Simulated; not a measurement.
Crystal: BiO.

```xyz
2
Lattice="1.9999 1.1546 3.1223 -1.9999 1.1546 3.1223 0.0000 -2.3093 3.1223" Properties=species:S:1:pos:R:3 pbc="T T T"
Bi    0.0000    0.0000    0.0681
O     0.0000    0.0000    2.5078
```

The cell comes from a database or a generator and needn't be the stable form of this composition.

- Program: an electronic-structure code
- Task: single point
- Functional: PBE
- Potentials or basis: all-electron LAPW, scalar-relativistic
- Cutoff: 295 eV (chosen from the basis error)
- Basis error allowed: 0.001 eV/atom
- k mesh: 8 × 8 × 8
- Occupations: fermi-dirac, width 0.05 eV
- Spin: no spin polarisation

On this cell: pressure 0.4 GPa; largest force 0.014 eV/Å; band gap on the k mesh none (metal or under the smearing width).

The same run follows on a disturbed copy (atoms moved at random, drawn with an rms of 0.05 Å):

```xyz
2
Lattice="1.9999 1.1546 3.1223 -1.9999 1.1546 3.1223 0.0000 -2.3093 3.1223" Properties=species:S:1:pos:R:3 pbc="T T T"
Bi   -0.0013    0.0391    0.0697
O    -0.0070    0.0260    2.5095
```

Q: What changes?

A: The energy (extrapolated to zero smearing) moves by +0.1 meV/atom; pressure 0.4 GPa; largest force 0.021 eV/Å; band gap on the k mesh none (metal or under the smearing width).

Forces in eV/Å, atoms in the order of the input:
```
Bi  -0.006 -0.015  0.014
O    0.006  0.015 -0.014
```

Stress tensor (GPa, compression positive):
```
 0.36 -0.03 -0.05
-0.03  0.53 -0.11
-0.05 -0.11  0.42
```

Caveats: spin-orbit coupling is left out, which moves the levels of the heavy elements; an odd number of electrons without spin polarisation forces a metal; a magnetic or distorted state may lie lower.

Of two timed runs behind this (PBE single point; inputs of 2 atoms), the shorter took 79 s of wall time and the longer 5 min, on one thread of Arm Neoverse N1. Launch command: `dft run input.yaml --threads 1 --pin off --max-ram 3072MiB --backend cpu --events-out ev --progress --plain --runs-dir out`. The hosts were shared with other jobs. The program was a development build.
